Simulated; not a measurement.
## Sc2S3O12: Electric field gradients

The cell is a structure deposited in the COD whose atoms were relaxed with PBE, the cell held.

```cif
data_Sc2S3O12
_symmetry_space_group_name_H-M 'R-3c:H'
_symmetry_Int_Tables_number 167
_cell_length_a 8.7071
_cell_length_b 8.7071
_cell_length_c 22.4700
_cell_angle_alpha 90.000
_cell_angle_beta 90.000
_cell_angle_gamma 120.000
loop_
_atom_site_label
_atom_site_type_symbol
_atom_site_symmetry_multiplicity
_atom_site_Wyckoff_symbol
_atom_site_fract_x
_atom_site_fract_y
_atom_site_fract_z
Sc Sc 12 c 0.0000 0.0000 0.6424
S S 18 e 0.0441 0.6667 0.9167
O11 O 36 f 0.8665 0.5067 0.9201
O23 O 36 f 0.7987 0.9841 0.1958
```

One atom of each set is listed; the run and its k-mesh use a cell of 34 atoms with edges of 9.02, 9.02, 9.02 Å.

Computed with an electronic-structure code: DFT, PBE, plane waves and PAW, scalar-relativistic, 420 eV cutoff, Γ-centred 4×4×4 k-points, Fermi–Dirac smearing 0.02 eV.

V_zz is the principal component of the electric field gradient with the largest magnitude, η = (V_xx − V_yy)/V_zz and C_Q = eQV_zz/h.

Sc-45: I = 7/2, Q = -220.0 mb; 33S: I = 3/2, Q = -69.40 mb; O-17: I = 5/2, Q = -25.58 mb. Q values from Pyykkö, Mol. Phys. 116, 1328 (2018).

```tsv
site	atoms	first shell	V_zz (10²¹ V/m²)	η	C_Q (MHz)
Sc	4	6 O at 2.06–2.07 Å	-0.35	0.00	1.85
S	6	4 O at 1.48 Å	1.06	0.33	-1.77
O11	12	1 S at 1.48 Å, 1 Sc at 2.06 Å, angle 146°	13.71	0.05	-8.48
O23	12	1 S at 1.48 Å, 1 Sc at 2.07 Å, angle 158°	14.03	0.04	-8.68
```

An axis of threefold or higher order runs through Sc, so V_zz lies along it and η is zero. At O11 and O23 V_zz points along the shorter of its two bonds, to S (within 3°) in each case.

The run behind this (34 atoms in its input) took 6.5 min on one thread of Intel Xeon Platinum 8488C (Sapphire Rapids). Command: `dft run input.yaml --threads 1 --pin off --max-ram 3072MiB --backend cpu --events-out ev --progress --plain --runs-dir out`. The host was shared, and the program was a development build.
